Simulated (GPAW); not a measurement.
Runs of GPAW 26.7.0 on Mg2Ge. Symmetry: Fm-3m, No. 225, cubic system. Conventional cell: a = 6.378 Å, b = 6.378 Å, c = 6.378 Å, α = 90.00°, β = 90.00°, γ = 90.00°. Ge (site symmetry m-3m) is surrounded by 8 Mg at 2.76 Å. Mg (site symmetry -43m) has 4 Ge at 2.76 Å as nearest neighbours. 

```tsv
task	level	potentials or basis	band path	band points	gap on the mesh (eV)	pressure (GPa)	V0 of scaled cells (Å³/atom)	B0 (GPa)
band structure	LDA	the program's PAW data sets (release 1.2.1) made for this functional, pw	GXWKGLUWLK,UX	100	0.26	-2.1	-	-
equation of state	LDA	the program's PAW data sets (release 1.2.1) made for this functional, pw	-	-	-	-	(a)	57
equation of state	PBEsol	PAW data sets generated in the run's folder for this functional, pw	-	-	-	-	21.55	53
band structure	PBEsol	PAW data sets generated in the run's folder for this functional, pw	GXWKGLUWLK,UX	100	0.21	(b)	-	-
```

Alike in all rows: no spin polarisation; cell as given; k mesh 7 × 7 × 7; cutoff (eV) 800; smearing fermi-dirac 0.05 eV.

Question: Estimate the missing entries.

Answer: (a) 20.77; (b) -0.2.

Caveats: the mesh misses the band edges, which the band path finds closer together (some runs).

A k mesh can miss the band edges, and the runs leave out spin-orbit coupling on Ge.

Runs at the PBE level aren't shown here.

Wall-clock times with 3 atoms in the input: LDA band structure, 1.7 min; PBEsol band structure, 1.7 min; LDA equation of state, 2.3 min; PBEsol equation of state, 2.5 min. They ran on one thread of AMD EPYC 7R43 (Zen 3). The times give a sense of scale, and aren't a controlled comparison. The hosts were shared with other jobs.
